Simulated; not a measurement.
CaO:

```xyz
2
Lattice="0.0000 2.4036 2.4036 2.4036 0.0000 2.4036 2.4036 2.4036 0.0000" Properties=species:S:1:pos:R:3 pbc="T T T"
Ca    0.0000    0.0000    0.0000
O     2.4036    2.4036    2.4036
```

The cell is a database's computed one.

Base run:

* Program: an electronic-structure code
* Functional: RPBE
* Potentials or basis: all-electron LAPW, scalar-relativistic
* Cutoff: 246 eV (chosen from the basis error)
* Basis error allowed: 0.001 eV/atom
* k mesh: 10 × 10 × 10
* Occupations: fermi-dirac, width 0.05 eV
* Spin: no spin polarisation

Its results: band gap on the k mesh 3.76 eV, indirect (least direct gap 4.13 eV); pressure 5.4 GPa.

**Question.** The run is repeated on the same cell with these changes: functional from RPBE to r2SCAN. What comes out?

**Answer.** Band gap on the k mesh 4.20 eV, indirect (least direct gap 4.58 eV); pressure -0.9 GPa.

r2SCAN gives the wider gap, since meta-GGAs in the generalised Kohn-Sham scheme recover part of the derivative discontinuity.

Wall time of the runs with 2 atoms in the input: RPBE band structure, 7.7 s on one thread of Arm Neoverse V1; r2SCAN band structure, 8.7 s on one thread of Arm Neoverse V2. The times give a sense of scale, and aren't a controlled comparison. The hosts were shared, and the program was a development build.
